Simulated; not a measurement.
# BiTeBr (P3m1) in the unnamed code: band structure with HSE06

Aim: the band structure of BiTeBr with HSE06.

Program: the unnamed code. These are calculated values, not measurements. Logs are shortened: lines on timing, memory, paths and dates and some standing lists are left out, and cuts for length are marked.

**What was measured.**

“Strongly spin-orbit coupled two-dimensional electron gas emerging near the surface of polar semiconductors”, 2012, arxiv:1212.1552 quotes, for a bulk crystal of BiTeBr: band gap 0.6 eV (optical).

How close the calculation comes is told below.

**1. The crystal as given**

The structure is trigonal, space group P3m1 (No. 156). The conventional cell has a = 4.310 Å, b = 4.310 Å, c = 6.808 Å, α = 90.00°, β = 90.00°, γ = 120.00°. Bi (site symmetry 3m) has 3 Te at 3.03 Å and 3 Br at 3.11 Å as nearest neighbours. Te (site symmetry 3m) has 3 Bi at 3.03 Å as nearest neighbours. Br (site symmetry 3m) is surrounded by 3 Bi at 3.11 Å.

The cell is a database's computed one.

**2. Band structure, HSE06**

The input, input:

```
crystal:
  lattice:
    - [4.3096251506, 0.0, 0.0]
    - [-2.1548125753, 3.7322448612, 0.0]
    - [0.0, 0.0, 6.80777322]
  atoms:
    - { symbol: Bi, position: [0.0, 0.0, 0.00614795] }
    - { symbol: Te, position: [0.3333333333, 0.6666666667, 0.26093199] }
    - { symbol: Br, position: [0.6666666667, 0.3333333333, 0.73292006] }
hamiltonian:
  xc: hse06
  pseudopotentials: { kind: paw }
kpoints:
  mp_grid: { grid: [6, 6, 4] }
  band_path:
    path:
      - [[0.0, 0.0, 0.0], [0.5, 0.0, 0.0], [0.3333333333, 0.3333333333, 0.0], [0.0, 0.0, 0.0], [0.0, 0.0, 0.5], [0.5, 0.0, 0.5], [0.3333333333, 0.3333333333, 0.5], [0.0, 0.0, 0.5]]
      - [[0.5, 0.0, 0.5], [0.5, 0.0, 0.0]]
      - [[0.3333333333, 0.3333333333, 0.0], [0.3333333333, 0.3333333333, 0.5]]
    npoints: 4
scf:
  occupations: { method: fermi_dirac, width: 0.05 }
  n_extra_bands: 7
output:
  forces: true
  stress: true
  eigenvalues: true
  fatbands: false
  write_density: true
  write_potential: true
  elf: true
  volumetric_format: npy
```

Potentials or basis: unnamed-code PAW.

Log:

```text
Warning: output.stress: scf.convergence.dr2_threshold = 1e-7 eV (the SCF's general default) is looser than the 3e-10 eV advised for a printed stress (1e-10 eV for each atom of the cell: 3). What an SCF threshold leaves in a stress goes as its square root, and in the free energy as the threshold itself, and one threshold admits the most on a small cell: of the crystals measured, under no hybrid functional and no lock of the moments, on runs that ended without the residual-converged pass, on stresses that held no estimate of that error, the worst erred by over 100 MPa in a component at 1e-7 eV an atom and by under 5 at 1e-10. Set scf.convergence.dr2_threshold to 3e-10 eV or tighter. The threshold is an SCF's pass mark: one that does not reach it within its budget of iterations ends unconverged, or closes short of it on a stop that the run arms, and scf.convergence.dr2_threshold's page says what that costs each kind of run
Warning: output.stress: scf.exx.energy_threshold = 1e-6 eV is looser than the 3e-8 eV advised for a stress under a hybrid functional (1e-8 eV for each atom of the cell: 3). Every SCF of the exchange loop can meet its threshold on dr2 while the loop round them stops early: no threshold on dr2 bounds what that leaves in the stress. Set scf.exx.energy_threshold to 3e-8 eV or tighter. The threshold is the loop's pass mark: a loop that does not reach it within its budget of cycles ends unconverged, and scf.exx.energy_threshold's page has the law
scf.n_extra_bands = 7 over 19 filled bands (N_el = 38.0): the run solves 26 bands
GPUs: using 1 of 1 available (devices: 1).
Engine: dft, x86_64-unknown-linux-gnu
Pseudopotentials: kind: paw
Pseudopotential: Bi, paw, valence charge 15, recommended cutoff 420 eV (normal), Bi.paw
Pseudopotential: Te, paw, valence charge 16, recommended cutoff 420 eV (normal), Te.paw
Pseudopotential: Br, paw, valence charge 7, recommended cutoff 420 eV (normal), Br.paw
Functional definition: HSE06
  parameter a = 0.25
  parameter omega = 0.11/bohr
  exchange = pbe_x - a*pbe_x_sr(omega) + a*exact_x_sr(omega)
  correlation = pbe_c
device memory: the entry about to start is reckoned to put 1.0 GiB on a device that reports 48.8 GiB free (of which the cap on the GPU budget leaves the run 18.0 GiB)
GPU FFT provider: cuFFT
GPU libraries: cuBLAS 13.8.2, cuFFT 12.4.0, cuSOLVER 12.3.4
Crystal: 3 atoms, lattice volume = 109.500 Å³
Basis set: ecut = 420 eV, 2153 PW (Γ), exchange–correlation on 60×60×96 points (8 copies of the dense FFT grid, shifted against one another)
Bands: 26, of which v1, the nominal top of the filled ones, is band 19 counted from 1 (18 counted from 0)
Symmetry: 6 space group operations
Space group: P3m1 (ITA 156), of the structure as read, at distance tolerance 4.8e-5 Å
k-points: 24 of 144 (time reversal used)
Non-local potential: Bi, projectors of the file, l = 0: 2, l = 1: 2, l = 2: 2, l = 3: 2
Non-local potential: Te, projectors of the file, l = 0: 2, l = 1: 2, l = 2: 2, l = 3: 2
Non-local potential: Br, projectors of the file, l = 0: 2, l = 1: 2, l = 2: 2
PAW form: soft (Blöchl's): semilocal exchange-correlation on the pseudo side does not see the compensation charge
PAW frozen core: Bi, regenerated for the run's functional, and the local potential with it (the file was generated under x = pbe(κ = 0.804, μ = 0.2195149727645171), c = pbe(β = 0.06672455060314922))
PAW frozen core: Te, regenerated for the run's functional, and the local potential with it (the file was generated under x = pbe(κ = 0.804, μ = 0.2195149727645171), c = pbe(β = 0.06672455060314922))
PAW frozen core: Br, regenerated for the run's functional, and the local potential with it (the file was generated under x = pbe(κ = 0.804, μ = 0.2195149727645171), c = pbe(β = 0.06672455060314922))
PAW one-centre angular grid: Bi, 590 points (default); XC on 64 Gauss nodes
PAW one-centre angular grid: Te, 590 points (default); XC on 64 Gauss nodes
PAW one-centre angular grid: Br, 110 points (default); XC on 64 Gauss nodes
Initial density: superposition of atomic densities (neutral atoms: chi_scale 0, normalization atom), corrected by the library's trained network
Initial wavefunctions: pseudopotential atomic-orbital guess
GPU buffer pool allocated for 43200 grid points (all kernels)
GPU transforms: local potential and band sums: pruned to the plane-wave sphere, on 30×30×45
Functional: x = pbe(κ = 0.804, μ = 0.2195149727645171), c = pbe(β = 0.06672455060314922), warm-up for x = pbe(κ = 0.804, μ = 0.2195149727645171) + 0.25 (exact − pbe) at short range (hse, ω = 0.20786987370883472 Å⁻¹), c = pbe(β = 0.06672455060314922); HSE06 as pw.x's `hse` composes it (authors' and Libxc's form: `xc: wpbeh`)
SCF iter   1: F=—  HF=-22161.194232 eV  |F-HF|=—  |Δ(HF+E_count)|=         —  Δρ=1.24e-3  dr2=1.90e-3  ethr=1.77e-3  ⟨swp⟩=14.2  Hψ=3124  notcnv=0
preconditioner: auto → none  [insulator: Δε(μ)=1.284 eV  Ē_g=10.649 eV  σ=0.050 eV  W_gap=1.00  n_scr=22 (ndim 8)  ℏωp=15.1 eV  f_vac=0.073  D(μ)=0.00/eV (n_scr^D=0)]
SCF iter   2: F=—  HF=-22161.196027 eV  |F-HF|=—  |Δ(HF+E_count)|=   1.79e-3  Δρ=6.89e-4  dr2=9.50e-4  ethr=5.00e-6  ⟨swp⟩=5.8  Hψ=2125  notcnv=0  defer=6
SCF iter   3: F=—  HF=-22161.196031 eV  |F-HF|=—  |Δ(HF+E_count)|=   3.47e-6  Δρ=4.38e-4  dr2=3.21e-4  ethr=2.50e-6  ⟨swp⟩=3.5  Hψ=1159  notcnv=0
SCF iter   4: F=-22161.196103 eV  HF=-22161.196093 eV  |F-HF|=9.72e-6  |Δ(HF+E_count)|=   6.25e-5  Δρ=2.19e-4  dr2=5.78e-5  ethr=8.45e-7  ⟨swp⟩=2.8  Hψ=1120  notcnv=0
SCF 1 stopped early in 4 iterations: F = -22161.196103 eV  dr2 = 5.78e-5
device memory: the entry about to start is reckoned to put 1.5 GiB (of the 1.6 GiB reckoned in all, the device holds 0.1 GiB already) on a device that reports 48.6 GiB free (of which the cap on the GPU budget leaves the run 17.9 GiB)
GPU FFT provider: cuFFT
GPU libraries: cuBLAS 13.8.2, cuFFT 12.4.0, cuSOLVER 12.3.4
Initial density: handed on by an earlier stage of this run
Initial wavefunctions: those handed on with the density
GPU buffer pool allocated for 43200 grid points (all kernels)
GPU transforms: local potential and band sums: pruned to the plane-wave sphere, on 30×30×45
Functional: x = pbe(κ = 0.804, μ = 0.2195149727645171) + 0.25 (exact − pbe) at short range (hse, ω = 0.20786987370883472 Å⁻¹), c = pbe(β = 0.06672455060314922); HSE06 as pw.x's `hse` composes it (authors' and Libxc's form: `xc: wpbeh`)
Exchange kernel: α = 0.2500, screened, ω = 0.2079 Å⁻¹, Wigner–Seitz truncation, v(0) = 1046.8787 eV·Å³, q-mesh 6×6×4, nearest image of the exchange supercell L = 25.86 Å, pair-density grid 20×20×30, without the augmentation charges, whose exchange is taken in its separable form by FFT convolution over the k-point mesh (sized by the pseudopotential files, 25×25×48 at the most), smooth part of the exact exchange by density-matrix convolution in up to 7.27 GiB of GPU memory as planned if the GPU has room (build and FFT work areas not counted)
Frozen-core exchange: fock
SCF iter   1: F=—  HF=-22171.189886 eV  |F-HF|=—  |Δ(HF+E_count)|=         —  Δρ=4.51e-3  dr2=3.58e-2  ethr=1.52e-6  ⟨swp⟩=10.3  Hψ=3234  notcnv=0
preconditioner: auto → none  [insulator: Δε(μ)=1.837 eV  Ē_g=10.701 eV  σ=0.050 eV  W_gap=1.00  n_scr=22 (ndim 8)  ℏωp=14.2 eV  f_vac=0.074  D(μ)=0.00/eV (n_scr^D=0)]
SCF iter   2: F=—  HF=-22171.182507 eV  |F-HF|=—  |Δ(HF+E_count)|=   7.38e-3  Δρ=2.11e-3  dr2=1.36e-2  ethr=1.52e-6  ⟨swp⟩=5.1  Hψ=2576  notcnv=0
SCF iter   3: F=—  HF=-22171.179937 eV  |F-HF|=—  |Δ(HF+E_count)|=   2.57e-3  Δρ=1.14e-3  dr2=2.39e-3  ethr=1.52e-6  ⟨swp⟩=4.1  Hψ=2071  notcnv=0
SCF iter   4: F=—  HF=-22171.186916 eV  |F-HF|=—  |Δ(HF+E_count)|=   6.98e-3  Δρ=9.19e-4  dr2=1.26e-3  ethr=1.52e-6  ⟨swp⟩=4.0  Hψ=1740  notcnv=0
SCF iter   5: F=—  HF=-22171.186590 eV  |F-HF|=—  |Δ(HF+E_count)|=   3.26e-4  Δρ=2.14e-4  dr2=8.51e-5  ethr=1.52e-6  ⟨swp⟩=3.0  Hψ=1215  notcnv=0
SCF iter   6: F=—  HF=-22171.186688 eV  |F-HF|=—  |Δ(HF+E_count)|=   9.84e-5  Δρ=1.35e-4  dr2=2.12e-5  ethr=1.92e-7  ⟨swp⟩=3.7  Hψ=1296  notcnv=0  defer=1
SCF iter   7: F=—  HF=-22171.186686 eV  |F-HF|=—  |Δ(HF+E_count)|=   2.55e-6  Δρ=5.29e-5  dr2=3.97e-6  ethr=5.18e-8  ⟨swp⟩=3.3  Hψ=1346  notcnv=0  defer=2
iter 8 solved again at ethr=3.30e-10 eV; its pass at ethr=6.51e-9 eV (dr2=1.25e-7 eV) is discarded
SCF iter   8: F=-22171.186686 eV  HF=-22171.186686 eV  |F-HF|=8.41e-8  |Δ(HF+E_count)|=   7.31e-8  Δρ=1.19e-5  dr2=1.62e-6  ethr=3.30e-10  ⟨swp⟩=5.3  Hψ=3208  notcnv=0  defer=8
SCF 2 stopped early in 8 iterations: F = -22171.186686 eV  dr2 = 1.62e-6
  Residual-converged pass: ⟨swp⟩=3.7  Hψ=1517  notcnv=0  max |occ|·‖R‖ = 6.6e-6 eV (tolerance 6.7e-6 eV)  dr2=1.63e-6  dr2_onsite=1.83e-8  max |Δocc| = 2.7e-16
hybrid outer 1: dexx = +8.165e-3 eV, tail = 6.33e-5 eV
GPU FFT provider: cuFFT
GPU libraries: cuBLAS 13.8.2, cuFFT 12.4.0, cuSOLVER 12.3.4
GPU buffer pool allocated for 43200 grid points (all kernels)
GPU transforms: local potential and band sums: pruned to the plane-wave sphere, on 30×30×45
Exchange kernel: α = 0.2500, screened, ω = 0.2079 Å⁻¹, Wigner–Seitz truncation, v(0) = 1046.8787 eV·Å³, q-mesh 6×6×4, nearest image of the exchange supercell L = 25.86 Å, pair-density grid 20×20×30, without the augmentation charges, whose exchange is taken in its separable form by FFT convolution over the k-point mesh (sized by the pseudopotential files, 25×25×48 at the most), smooth part of the exact exchange by density-matrix convolution in up to 7.27 GiB of GPU memory as planned if the GPU has room (build and FFT work areas not counted)
Frozen-core exchange: fock
SCF iter   1: F=—  HF=-22171.186764 eV  |F-HF|=—  |Δ(HF+E_count)|=         —  Δρ=3.16e-5  dr2=1.90e-6  ethr=8.33e-7  ⟨swp⟩=3.6  Hψ=1290  notcnv=0
preconditioner: auto → none  [insulator: Δε(μ)=1.832 eV  Ē_g=11.889 eV  σ=0.050 eV  W_gap=1.00  n_scr=22 (ndim 8)  ℏωp=15.0 eV  f_vac=0.078  D(μ)=0.00/eV (n_scr^D=0)]
SCF iter   2: F=—  HF=-22171.186765 eV  |F-HF|=—  |Δ(HF+E_count)|=   3.33e-7  Δρ=1.61e-5  dr2=2.65e-7  ethr=4.61e-9  ⟨swp⟩=4.0  Hψ=1671  notcnv=0
SCF iter   3: F=—  HF=-22171.186765 eV  |F-HF|=—  |Δ(HF+E_count)|=   3.76e-7  Δρ=7.63e-6  dr2=1.49e-7  ethr=4.20e-10  ⟨swp⟩=5.2  Hψ=1673  notcnv=0  defer=8
SCF iter   4: F=—  HF=-22171.186765 eV  |F-HF|=—  |Δ(HF+E_count)|=   2.63e-8  Δρ=1.65e-6  dr2=4.34e-9  ethr=3.29e-10  ⟨swp⟩=2.6  Hψ=1115  notcnv=0  defer=1
SCF iter   5: F=-22171.186765 eV  HF=-22171.186765 eV  |F-HF|=1.58e-9  |Δ(HF+E_count)|=   6.30e-9  Δρ=1.13e-6  dr2=2.02e-9  ethr=7.87e-12  ⟨swp⟩=5.6  Hψ=1932  notcnv=0  defer=7
SCF 3 converged in 5 iterations: F = -22171.186765 eV  dr2 = 2.02e-9
  Residual-converged pass: ⟨swp⟩=4.0  Hψ=1571  notcnv=0  max |occ|·‖R‖ = 5.4e-7 eV (tolerance 5.4e-7 eV)  dr2=2.03e-9  dr2_onsite=1.04e-10  max |Δocc| = 4.7e-18
hybrid outer 2: dexx = +5.057e-7 eV, tail = 1.46e-8 eV, Δε = 2.60e-3 eV (about 6.77e-5 eV left of the loop's levels), ΔF = 4.93e-3 eV/Å (tail 5.24e-4)
device memory: the entry about to start is reckoned to put 0.6 GiB on a device that reports 47.1 GiB free (of which the cap on the GPU budget leaves the run 18.0 GiB)
NSCF: frozen V_eff on 39 k-points, pencils in batches of 32, up to order 116
hybrid SCF converged: 2 outer / 13 inner (+4 warm-up), last move |dexx| = 5.06e-7 eV, tail = 1.46e-8 eV
Stability not checked: this state was not tested for a lower state beside it, because the functional holds exact exchange (a hybrid, or Hartree-Fock), whose exchange loop this test does not read (fock_operator; see scf.lower_state_search)
Free energy (F): -22171.186765 eV
Frozen-core exchange: fock
Harris-Foulkes:  -22171.186765 eV  (|F-HF|=1.58e-9)
Internal energy: -22171.186765 eV  (E = F + TS)
E sigma→0 (E₀):  -22171.186765 eV
Fermi energy:    6.119227 eV
--- Per-component energies (eV) ---
  E_band       = -532.311737
  E_kinetic    = 611.523649
  E_local      = -3794.766988  (includes V_loc(G=0)·N_el)
  E_nonlocal   = 321.577751
  E_hartree    = 1713.997305
  E_xc         = -429.604884
  E_vxc        = -281.463175  (∫ρ·V_xc dr)
  E_exx        = -93.043057  (= α·E_x^exact, valence–valence)
  E_paw        = -17599.488952  (= ΣΔE_a)
  E_vpaw       = -631.091829  (= ΣTr[D̂ρ^β])
  E_aug_tail   = -0.000624  (compensation charges beyond the density's cutoff)
  E_ewald      = -2900.988489
  E_core_change = -0.392475  (= ΣΔE_core)
  E_smearing   = -0.000000  (= −TS)
  E_closure    = -0.000000  (closes the sum)
  Σ components = -22171.186765   (vs F -22171.186765, Δ=3.64e-12)
--- Forces (eV/Å), atoms counted from 1 ---
  atom   1  Bi     0.00000000    -0.00000000     0.10714484
  atom   2  Te    -0.00000000    -0.00000000    -0.19610448
  atom   3  Br     0.00000000     0.00000000     0.08892190
  max |Σ_I F_I| component: 3.77e-5 eV/Å
--- Stress (GPa, compression-positive) ---
       -0.265613       0.000000       0.000000
        0.000000      -0.265613      -0.000000
        0.000000      -0.000000      -0.304436
  P = ⅓ Tr σ = -0.2786 GPa (-2.786 kbar)
--- Band table (eV; the first three rows and the last of 24) ---
  k-point 0: bands = ["-33.1027", "-33.1027", "-33.0835", "-33.0835", "-33.0737", "-19.3580", "-19.3580", "-19.3381", "-19.3354", "-19.3354", "-10.5569", "-7.7583", "-3.7232", "3.0700", "3.0835", "3.0835", "4.4521", "4.5613", "4.5613", "7.3854", "8.2085", "8.2085", "12.3276", "13.2941", "13.8540", "13.8649"]
  k-point 1: bands = ["-33.1027", "-33.1027", "-33.0835", "-33.0835", "-33.0738", "-19.3580", "-19.3580", "-19.3381", "-19.3353", "-19.3353", "-10.5424", "-7.8177", "-3.6053", "2.6921", "3.0735", "3.0735", "4.6022", "4.6022", "4.8506", "7.2152", "8.1135", "8.1135", "12.4398", "13.1116", "13.5932", "13.5932"]
  k-point 2: bands = ["-33.1027", "-33.1027", "-33.0835", "-33.0835", "-33.0737", "-19.3580", "-19.3580", "-19.3381", "-19.3353", "-19.3353", "-10.5276", "-7.8755", "-3.4854", "2.4005", "3.0638", "3.0638", "4.6438", "4.6438", "5.1880", "7.0205", "8.0202", "8.0202", "12.2658", "13.3981", "13.3981", "13.8344"]
  k-point 23: bands = ["-33.1019", "-33.1014", "-33.0840", "-33.0837", "-33.0726", "-19.3659", "-19.3604", "-19.3337", "-19.3333", "-19.3277", "-10.0986", "-5.8754", "-5.6542", "0.8748", "1.2290", "1.3797", "3.7496", "4.2040", "4.6467", "8.0917", "9.0608", "9.4444", "13.1917", "13.5043", "13.7424", "14.2424"]
```

It took 1.7 min on 1 × NVIDIA H100 80GB HBM3 with 2 threads of AMD EPYC 7R13 (Zen 3), shared host; peak memory 3.9 GiB.

What came out:

* Free energy: -22171.1868 eV
* Pressure: -0.3 GPa
* Largest force: 0.196 eV/Å
* Band gap on the k mesh: 1.83 eV, direct
* Band gap along the path: 1.83 eV, direct

Forces on the atoms (eV/Å):
```
Bi   0.000  0.000  0.107
Te   0.000  0.000 -0.196
Br   0.000  0.000  0.089
```

Levels at the corners of the path, in eV from the valence-band top:
```
point  band 16  band 17  band 18  band 19  band 20  band 21  band 22  band 23
    Γ    -2.10    -0.74    -0.63    -0.63     2.20     3.02     3.02     7.14
    M    -3.06    -2.15    -1.10    -0.69     2.60     3.72     4.75     5.57
    K    -3.50    -2.30    -1.86    -1.13     3.99     4.72     4.77     7.31
    Γ    -2.10    -0.74    -0.63    -0.63     2.20     3.02     3.02     7.14
    A    -2.12    -0.54    -0.54     0.00     1.83     2.83     2.83     7.08
    L    -2.88    -1.59    -1.42    -1.26     3.22     3.58     4.17     6.30
    H    -3.81    -1.44    -0.98    -0.54     2.90     3.87     4.26     8.00
    A    -2.12    -0.54    -0.54     0.00     1.83     2.83     2.83     7.08
    L    -2.88    -1.59    -1.42    -1.26     3.22     3.58     4.17     6.30
    M    -3.06    -2.15    -1.10    -0.69     2.60     3.72     4.75     5.57
    K    -3.50    -2.30    -1.86    -1.13     3.99     4.72     4.77     7.31
    H    -3.81    -1.44    -0.98    -0.54     2.90     3.87     4.26     8.00
```

Caveat: spin-orbit coupling is left out, which as a rule narrows the gap of such compounds by several tenths of an eV; this functional lacks dispersion, which binds the layers, so the pressure and a relaxed spacing across them are unreliable; the PAW data sets come from PBE, with cores solved anew for the run's functional, which leaves a small shift of forces and pressure; the thresholds are loose for stress.

**3. Comparison with measurements**

Step 2. Against the measured gap of BiTeBr, 0.6 eV (optical; quoted in “Strongly spin-orbit coupled two-dimensional electron gas emerging near the surface of polar semiconductors”, 2012, arxiv:1212.1552), the calculated 1.83 eV is off by +1.23 eV. So large a miss can be the level of theory's own, or it may mean another phase, state or a wrong row. Spin-orbit coupling on Bi, Br, Te is left out. The value is that of HSE06, without temperature or zero-point motion. The cell is a database's relaxed one, not the measured one, which moves gaps too.
